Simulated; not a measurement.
**NiO$_{2}$: checking an input**

NiO$_{2}$ is taken in the coordinates of a database entry, unrelaxed (space group C2/m), 3 atoms in the cell. Forces or pressure are large there, so the entry is far from the computed equilibrium and may be faulty or of a sample under other conditions. Source: COD entry 1522025; it may be a high-temperature, high-pressure or metastable form.

Theory: DFT, PBE+U, PAW, plane waves, scalar-relativistic (development build ahead of 0.2.0).

```yaml
crystal:
  lattice:
    - [2.4377, -1.40705, 0.0]
    - [2.4377, 1.40705, 0.0]
    - [-1.60732, 0.0, 4.52531]
  atoms:
    - { symbol: Ni, position: [0.0, 0.0, 0.0], spin: 2.0 }
    - { symbol: O, position: [0.738, 0.738, 0.231] }
    - { symbol: O, position: [0.262, 0.262, 0.769] }
magnetization:
  spin_polarized: true
hamiltonian:
  xc: pbe
  pseudopotentials: { kind: paw }
  hubbard: { sites: [{ species: Ni, l: d, u_eff: 6.2 }] }
basis:
  ecutwfc: 420
kpoints:
  mp_grid: { grid: [10, 10, 5] }
scf:
  occupations: { method: fixed }
  lower_state_search: "off"
  max_iter: 100
output:
  forces: true
  stress: true
```

A semilocal functional without U tends to delocalise d and f electrons, and can give a metal where the real compound is an insulator. Gaps of semilocal functionals run low against measured ones. With one magnetic atom in the cell its copies can only be parallel; orders in a larger cell may lie lower. Only one magnetic start was run, with no search, so the state need not be the lowest.

Command:
```sh
dft run input.yaml --threads 2 --pin off --max-ram 5120MiB --backend cpu --events-out ev --progress --plain --runs-dir out
```

Machine: 2 threads of Arm Neoverse V2, with other jobs on the host.

Question: Does the program run this input?

Answer: No, it refuses it: inconsistent input (scf.occupations.method, magnetization): a σ = 0 step fill (method: fixed, or a smearing width below the step floor) with no hard lock on the total moment puts the same N_el/2 bands in each spin channel, which gives a total moment of zero, but the starting moments sum to +2.0000 μB; make the starting moments (crystal.atoms[].spin / magnetization.per_species / magnetization.initial_magnetization) sum to zero, or set magnetization.spin_locking.lock_magnetization: hard with an even integer magnetization.initial_magnetization, or use a smearing method with a finite width, such as fermi_dirac

Question: What has to change?

Answer: The setting at fault is “fixed occupations”: with Gaussian smearing of 0.05 eV and the automatic number of bands the same cell converges in 18 iterations, a moment on the metal, largely cancelled by opposed main-group moments, site moments Ni1 0.69, O2 -0.32, O3 -0.32 μB, total 0.00 μB per cell, a gap of 0.14 eV on the k-mesh.
